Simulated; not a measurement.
# NiO2 (P-3m1) in the unnamed code: notebook

Aim: see how the results for NiO2 move with the level of theory and the settings. Levels: r2SCAN+U, revPBE+D4+U. Tasks: projected density of states, computed Hubbard U.

All numbers are computed with the unnamed code; they aren't measurements. Logs are shortened: lines on timing, memory, paths and dates and some standing lists are left out, and cuts for length are marked.

## (1) The crystal as given

It takes space group P-3m1 (No. 164, trigonal). Conventional cell: a = 2.799 Å, b = 2.799 Å, c = 4.618 Å, α = 90.00°, β = 90.00°, γ = 120.00°. Ni (site symmetry -3m) is surrounded by 6 O at 1.88 Å. Around O (site symmetry 3m) lie 3 Ni at 1.88 Å.

The cell comes from a database or a generator and needn't be the stable form of this composition.

## (2) Projected density of states, r2SCAN+U, collinear spin, ferromagnetic start

input.yaml reads:

```yaml
crystal:
  lattice:
    - [2.798781865, 0.0, 0.0]
    - [-1.3993909325, 2.4238161948, 0.0]
    - [0.0, 0.0, 4.618273]
  atoms:
    - { symbol: Ni, position: [0.0, 0.0, 0.5], spin: 1.0 }
    - { symbol: O, position: [0.3333333333, 0.6666666667, 0.293961] }
    - { symbol: O, position: [0.6666666667, 0.3333333333, 0.706039] }
hamiltonian:
  xc: r2scan
  pseudopotentials: { kind: paw, source: jth }
  hubbard:
    sites: [{ species: Ni, l: d, u_eff: 4.0 }]
    projectors: atomic
    double_counting: fll
magnetization:
  spin_polarized: true
kpoints:
  mp_grid: { grid: [11, 11, 6] }
scf:
  occupations: { method: fermi_dirac, width: 0.025 }
  n_extra_bands: 32
output:
  forces: true
  stress: true
  eigenvalues: true
  dos: { projected: true, de: 0.05, nscf_kmesh: { grid: [17, 17, 9] } }
  write_density: true
  write_potential: true
  elf: true
  volumetric_format: npy
```

Potentials or basis: JTH PAW.

Launch:

```
$ dft run input.yaml --threads 2 --pin off --max-ram 5120MiB --backend cpu --events-out ev --progress --plain --runs-dir out
```

What it wrote:

```text
Warning: the checks of this Ni dataset prove no rule for summing its radial tables, as where they were carried onto another mesh than they were made on, and Gregory's rule is taken, under which a leading mesh point left out moves its sums only by what lay on the interval it spanned. That does not make them correct, and they differ from Quantum ESPRESSO's on this file; a re-export a fraction of a mesh step off can move them. hamiltonian.pseudopotentials.radial_quadrature: simpson_from_first_knot sums it by `pw.x`'s rule; on a PAW file no value gives `pw.x`'s numbers. What more to know: hamiltonian.pseudopotentials.radial_quadrature, in the input reference
Warning: the checks of this O dataset prove no rule for summing its radial tables, as where they were carried onto another mesh than they were made on, and Gregory's rule is taken, under which a leading mesh point left out moves its sums only by what lay on the interval it spanned. That does not make them correct, and they differ from Quantum ESPRESSO's on this file; a re-export a fraction of a mesh step off can move them. hamiltonian.pseudopotentials.radial_quadrature: simpson_from_first_knot sums it by `pw.x`'s rule; on a PAW file no value gives `pw.x`'s numbers. What more to know: hamiltonian.pseudopotentials.radial_quadrature, in the input reference
Warning: RAYON_NUM_THREADS=2 ignored (pool sized by the plan → 2); use --threads N
scf.n_extra_bands = 32 over 15 filled bands (N_el = 30.0): the run solves 47 bands
Engine: dft, x86_64-unknown-linux-gnu
Pseudopotentials: kind: paw
Pseudopotential: Ni, paw, valence charge 18, recommended cutoff 2400 eV (normal), Ni.paw
Pseudopotential: O, paw, valence charge 6, recommended cutoff 1380 eV (normal), O.paw
Functional definition: r2SCAN
  parameter k0 = 0.174
  parameter k1 = 0.065
  parameter a1 = 4.9479
  exchange = r2scan_x(k0 = k0, k1 = k1, a1 = a1)
  correlation = r2scan_c
Crystal: 3 atoms, lattice volume = 31.329 Å³
Basis set: ecut = 2400 eV, 8401 PW (Γ), exchange–correlation on 180×180×300 points (64 copies of the dense FFT grid, shifted against one another)
Bands: 47, of which v1, the nominal top of the filled ones, is band 15 counted from 1 (14 counted from 0)
Symmetry: 12 space group operations
Space group: P-3m1 (ITA 164), of the structure as read, at distance tolerance 3.2e-5 Å
Magnetic group: BNS 164.85 (UNI 1315), of the structure as read, at distance tolerance 3.2e-5 Å
k-points: 84 of 726
Non-local potential: Ni, projectors of the file, l = 0: 2, l = 1: 2, l = 2: 2
Non-local potential: O, projectors of the file, l = 0: 2, l = 1: 2
PAW form: soft (Blöchl's): semilocal exchange-correlation on the pseudo side does not see the compensation charge
PAW frozen core: Ni, regenerated for the run's functional (the file was generated under x = pbe(κ = 0.804, μ = 0.2195149727645171), c = pbe(β = 0.06672455060314922))
PAW frozen core: O, regenerated for the run's functional (the file was generated under x = pbe(κ = 0.804, μ = 0.2195149727645171), c = pbe(β = 0.06672455060314922))
PAW one-centre angular grid: Ni, 590 points (default); XC on 160 Gauss nodes
PAW one-centre angular grid: O, 302 points (default); XC on 160 Gauss nodes
Initial density: superposition of atomic densities (chi_scale 0.1, normalization cell, long waves kept (reshape's long-wave potential 0.20 eV rms))
Starting moments: Σ|m| = 1 μB on 1 of 3 sites
Initial wavefunctions: pseudopotential atomic-orbital guess
Functional: x = r2scan, c = r2scan; τ floored in thin density (d = 2e-4 eV/Å³)
SCF iter   1: F=—  HF=-6981.026345 eV  |F-HF|=—  |Δ(HF+E_count)|=         —  Δρ=2.06e-1 (↑1.16e-1 ↓2.06e-1)  dr2=3.26e1  dr2_τ=9.89e-1  dr2_m=8.33e-1  M=0.085 μB ∫|m|=0.263 μB  β_m=0.30  ethr=3.10e-3  ⟨swp⟩=6.0  Hψ=39449  notcnv=0  defer=3054
[... 29 lines left out ...]
SCF iter  24: F=-6977.250740 eV  HF=-6977.250740 eV  |F-HF|=3.73e-11  |Δ(HF+E_count)|=  2.46e-10  Δρ=3.36e-7 (↑2.46e-7 ↓3.36e-7)  dr2=1.13e-11  dr2_τ=3.03e-12  dr2_m=2.20e-11  M=0.000 μB ∫|m|=0.000 μB  ethr=1.00e-12  ⟨swp⟩=4.1  Hψ=21972  notcnv=0
SCF 1 converged in 24 iterations: F = -6977.250740 eV  dr2 = 1.13e-11
Symmetry: 4 space group operations
k-points: 204 of 726
Initial density: read from a saved state, or passed on in memory by an earlier SCF of this step, an earlier step, the calling program or the single point that the run made first
Starting moments: Σ|m| = 1 μB on 1 of 3 sites; this step starts from the density that it was given
Initial wavefunctions: those read from a saved state, or passed on in memory by an earlier step or the calling program
iter 1 solved again at ethr=1.00e-12 eV; its pass at ethr=3.33e-6 eV (dr2=1.13e-11 eV) is discarded
SCF iter   1: F=-6977.250740 eV  HF=-6977.250740 eV  |F-HF|=3.55e-11  |Δ(HF+E_count)|=         —  Δρ=3.37e-7 (↑2.47e-7 ↓3.37e-7)  dr2=1.13e-11  dr2_τ=3.03e-12  dr2_m=2.20e-11  M=0.000 μB ∫|m|=0.000 μB  ethr=1.00e-12  ⟨swp⟩=1.0  Hψ=75888  notcnv=0
preconditioner: auto → none  [insulator: Δε(μ)=1.604 eV  Ē_g=40.236 eV  σ=0.025 eV  W_gap=1.00  n_scr=8 (ndim 8)  ℏωp=31.1 eV  f_vac=0.205  D(μ)=0.00/eV (n_scr^D=0)  ε∞_Penn≈1.6]
SCF iter   2: F=-6977.250740 eV  HF=-6977.250740 eV  |F-HF|=2.06e-10  |Δ(HF+E_count)|=  7.55e-11  Δρ=4.96e-7 (↑4.96e-7 ↓2.85e-7)  dr2=1.89e-10  dr2_τ=7.07e-12  dr2_m=5.31e-12  M=0.000 μB ∫|m|=0.000 μB  ethr=1.00e-12  ⟨swp⟩=1.0  Hψ=53448  notcnv=0
SCF 2 converged in 2 iterations: F = -6977.250740 eV  dr2 = 1.89e-10
WARN: the starting moments were not kept: the SCF closed with an absolute magnetisation of 3.6e-5 μB, where they sum to 1 μB in size (1 site). That is at most 0.1 of that sum. Measured as dr2_m measures the in/out step, that magnetisation stands 8.3e-10 eV from none, at or under the dr2_threshold of 1.0e-7 eV: it is no larger than a step whose dr2_m would equal this threshold. The system may hold no moment; this SCF shows only that its start led to no more than that. To try another start: raise the starting moments (crystal.atoms[].spin, magnetization.per_species, magnetization.initial_magnetization, or on a non-collinear deck that types none of these the spinor_matrix: blocks that start its atoms; where the total moment is fixed, keep their sum and leave initial_magnetization as it is; typed ones take the place of any that the run laid by itself, positive ones on a crystal's lanthanoids without a Hubbard term where scf.initial_density.shell_occupations: [] is typed) or, if the notice of its spin-set hold's release reads "site moments contracting" or "site moments show no strong build", lengthen the hold (scf.mixing.spin_hold: { on: { confirm: 4 } }). Each may lead to a state that holds a moment. A second SCF, from the converged charge density, with the starting moments and any scf.initial_density.shell_occupations laid on it anew, would have followed, and was not run: the deck does not ask for one (magnetization.retry_lost_moments is false, the default). To let it run, set magnetization.retry_lost_moments: true and run the deck again, where that key's refused combinations let it; where memory then withholds it, that run's warning says so.
this state was not tested for a lower state beside it, because the mixer in use, unlike msr1, does not test its closes by its own steps (another_mixer; see scf.mixing.algorithm and scf.lower_state_search)
NSCF: frozen V_eff on 261 k-points
SCF converged after 24 iterations
Magnetization: 0.0000 μB (15.0000 up, 15.0000 down)
Absolute magnetization: 0.0000 μB (∫|ρ↑−ρ↓|, with the PAW one-centre terms)
Spin contamination: 0.0000 ħ² per cell (⟨S²⟩ above its minimum at these occupations)
Per-site moments (μB) at R_I (Å): [(-1.7490727470029586e-5, 0.7735333730568066), (8.203016470806384e-6, 0.7735333730568067), (8.203016470815708e-6, 0.7735333730568066)]
Free energy (F): -6977.250740 eV
Harris-Foulkes:  -6977.250740 eV  (|F-HF|=3.73e-11)
Internal energy: -6977.250740 eV  (E = F + TS)
E sigma→0 (E₀):  -6977.250740 eV
Fermi energy:    7.632180 eV
--- Per-component energies (eV) ---
  E_band       = -538.460724
  E_kinetic    = 1191.048861
  E_local      = -5843.256172  (includes V_loc(G=0)·N_el)
  E_nonlocal   = -76.809107
  E_hartree    = 2194.259072
  E_xc         = -334.056879
  E_vxc        = -496.471631  (∫ρ·V_xc dr)
  E_hubbard    = 1.911215  (on-site DFT+U / exact-exchange correction)
  E_vhub       = -13.212737  (the Hubbard potential's part of the band-sum identity)
  E_paw        = -1475.650895  (= ΣΔE_a)
  E_vpaw       = 272.885218  (= ΣTr[D̂ρ^β])
  E_aug_tail   = 0.000034  (compensation charges beyond the density's cutoff)
  E_vtau       = 38.836423  (kinetic-family band-sum trace: ∫τ·v_τ [+ j·A + Jᵃ·Aᵃ] dr)
  E_ewald      = -2634.334574
  E_core_change = -0.362296  (= ΣΔE_core)
  E_smearing   = -0.000000  (= −TS)
  E_closure    = -0.000000  (closes the sum)
  Σ components = -6977.250740   (vs F -6977.250740, Δ=0.00e0)
--- Forces (eV/Å), atoms counted from 1 ---
  atom   1  Ni     0.00000000     0.00000000     0.00000000
  atom   2  O      0.00000000     0.00000000     0.31786202
  atom   3  O      0.00000000    -0.00000000    -0.31786202
  max |Σ_I F_I| component: 3.70e-17 eV/Å
--- Stress (GPa, compression-positive) ---
       -5.140865       0.000000       0.000000
       -0.000000      -5.140865       0.000000
        0.000000       0.000000      -3.206310
  P = ⅓ Tr σ = -4.4960 GPa (-44.960 kbar)
--- Band table (eV; the first three rows and the last of 168) ---
  k-point 0 ↑: bands = ["-100.3227", "-59.2719", "-59.2719", "-59.0262", "-13.2856", "-10.8864", "0.3271", "1.2698", "1.2698", "3.5750", "3.5750", "5.9172", "6.2642", "6.2642", "6.5898", "9.7429", "9.7429", "15.7530", "19.3375", "23.2528", "28.2623", "28.2623", "32.4156", "32.5885", "32.8955", "32.8955", "36.9951", "37.1373", "37.3467", "37.3467", "38.3737", "38.3737", "45.5946", "45.5946", "45.7836", "46.6603", "50.3619", "50.3619", "52.6218", "52.6218", "52.9473", "57.0657", "57.0657", "58.2117", "58.2117", "60.8687", "64.6091"]
  k-point 1 ↑: bands = ["-100.3227", "-59.2719", "-59.2719", "-59.0262", "-13.2623", "-10.9324", "0.4586", "1.2723", "1.2723", "3.5741", "3.5741", "5.7974", "6.2544", "6.2544", "6.5097", "9.7538", "9.7538", "16.0952", "19.2470", "23.0302", "28.2639", "28.2639", "31.3978", "32.5854", "32.5854", "33.1907", "36.1245", "37.6186", "37.6186", "39.1961", "39.2295", "39.2295", "44.6071", "44.6071", "45.5596", "46.5883", "49.2995", "49.2995", "53.1730", "53.1855", "53.1855", "55.6226", "55.6226", "59.9730", "61.1981", "61.1981", "61.8065"]
  k-point 2 ↑: bands = ["-100.3228", "-59.2719", "-59.2719", "-59.0262", "-13.2137", "-11.0258", "0.7436", "1.2772", "1.2772", "3.5722", "3.5722", "5.4784", "6.2349", "6.2349", "6.4182", "9.7755", "9.7755", "16.9661", "18.8516", "22.6206", "28.2733", "28.2733", "30.3199", "32.0599", "32.0599", "33.5951", "36.0560", "38.6149", "38.6149", "41.0069", "41.0069", "41.5969", "42.7868", "42.7868", "45.4752", "46.4347", "46.7639", "46.7639", "52.8502", "54.1432", "54.1432", "55.0014", "55.0014", "57.1794", "60.7092", "65.4265", "65.4265"]
  k-point 83 ↓: bands = ["-100.3162", "-59.3123", "-59.3027", "-59.0179", "-11.3241", "-11.3000", "0.5535", "0.9583", "2.3427", "3.4659", "3.4741", "3.8506", "4.2960", "5.4645", "5.5882", "9.1622", "9.1773", "21.5752", "22.9487", "23.8885", "24.1727", "24.6602", "24.9463", "29.9910", "31.1300", "34.0661", "36.1852", "36.9428", "37.7110", "42.5583", "44.8930", "46.2153", "46.2554", "49.8289", "49.8562", "51.6845", "52.9552", "53.2637", "54.9156", "54.9952", "55.6451", "56.4889", "58.0001", "58.3385", "59.3336", "61.5147", "62.9861"]
Occupation matrices written to <dir>
```

It took 5.9 min on 2 threads of AMD EPYC 7R43 (Zen 3), shared host; peak memory 4.4 GiB.

Results:

```yaml
Free_energy: -6977.2507 eV
Pressure: -4.5 GPa
Largest_force: 0.318 eV/Å
Band_gap_on_the_k_mesh: 1.60 eV, indirect (least direct gap 1.80 eV)
Net_moment: 0.00 μB per cell
Absolute_moment: 0.00 μB per cell
```

Forces on the atoms (eV/Å):
```
Ni   0.000  0.000  0.000
O    0.000  0.000  0.318
O    0.000  0.000 -0.318
```

Stress tensor (GPa, compression positive):
```
-5.14  0.00  0.00
 0.00 -5.14  0.00
 0.00  0.00 -3.21
```

States per cell in windows of 0.5 eV (zero at the valence-band top; states under -8 eV left out):
```csv
from (eV),up,down,O 2p up,O 2p down,Ni 3d up,Ni 3d down,O 2s up,O 2s down
-8.0,0.00,0.00,0.00,0.00,0.00,0.00,0.00,0.00
-7.5,0.04,0.04,0.02,0.02,0.02,0.02,0.00,0.00
-7.0,0.29,0.29,0.13,0.13,0.14,0.14,0.00,0.00
-6.5,0.55,0.55,0.24,0.24,0.30,0.30,0.01,0.01
-6.0,0.45,0.45,0.19,0.19,0.24,0.24,0.01,0.01
-5.5,0.60,0.60,0.27,0.27,0.32,0.32,0.01,0.01
-5.0,0.60,0.60,0.27,0.27,0.31,0.31,0.00,0.00
-4.5,1.04,1.04,0.46,0.46,0.53,0.53,0.01,0.01
-4.0,0.85,0.85,0.31,0.31,0.53,0.53,0.01,0.01
-3.5,0.59,0.59,0.21,0.21,0.37,0.37,0.01,0.01
-3.0,0.31,0.31,0.09,0.09,0.21,0.21,0.00,0.00
-2.5,0.76,0.76,0.39,0.39,0.33,0.33,0.01,0.01
-2.0,0.56,0.56,0.35,0.35,0.18,0.18,0.01,0.01
-1.5,0.90,0.90,0.62,0.62,0.26,0.26,0.01,0.01
-1.0,1.00,1.00,0.78,0.78,0.20,0.20,0.01,0.01
-0.5,0.43,0.43,0.37,0.37,0.06,0.06,0.00,0.00
0.0,0.01,0.01,0.01,0.01,0.00,0.00,0.00,0.00
0.5,0.00,0.00,0.00,0.00,0.00,0.00,0.00,0.00
1.0,0.00,0.00,0.00,0.00,0.00,0.00,0.00,0.00
1.5,0.19,0.19,0.09,0.09,0.09,0.09,0.01,0.01
2.0,1.07,1.07,0.55,0.55,0.50,0.50,0.02,0.02
2.5,0.74,0.74,0.41,0.41,0.32,0.32,0.00,0.00
3.0,0.00,0.00,0.00,0.00,0.00,0.00,0.00,0.00
3.5,0.00,0.00,0.00,0.00,0.00,0.00,0.00,0.00
4.0,0.00,0.00,0.00,0.00,0.00,0.00,0.00,0.00
4.5,0.00,0.00,0.00,0.00,0.00,0.00,0.00,0.00
5.0,0.00,0.00,0.00,0.00,0.00,0.00,0.00,0.00
5.5,0.00,0.00,0.00,0.00,0.00,0.00,0.00,0.00
6.0,0.00,0.00,0.00,0.00,0.00,0.00,0.00,0.00
6.5,0.00,0.00,0.00,0.00,0.00,0.00,0.00,0.00
7.0,0.00,0.00,0.00,0.00,0.00,0.00,0.00,0.00
7.5,0.00,0.00,0.00,0.00,0.00,0.00,0.00,0.00
```

Eigenvalues of the final occupation matrices:
```tsv
site	spin	trace	eigenvalues
site 1	1	4.26	0.64 0.64 0.99 1.00 1.00
site 1	2	4.26	0.64 0.64 0.99 1.00 1.00
```

Caveat: the magnetic or orbital state may not be the lowest; odd divisions of the mesh miss points on the zone boundary, where band edges often lie, so the gap on the mesh can be too wide; the starting moments weren't kept. The state reached can hang on the start; a lower one may exist.

(Part 1 of 2 ends here.)
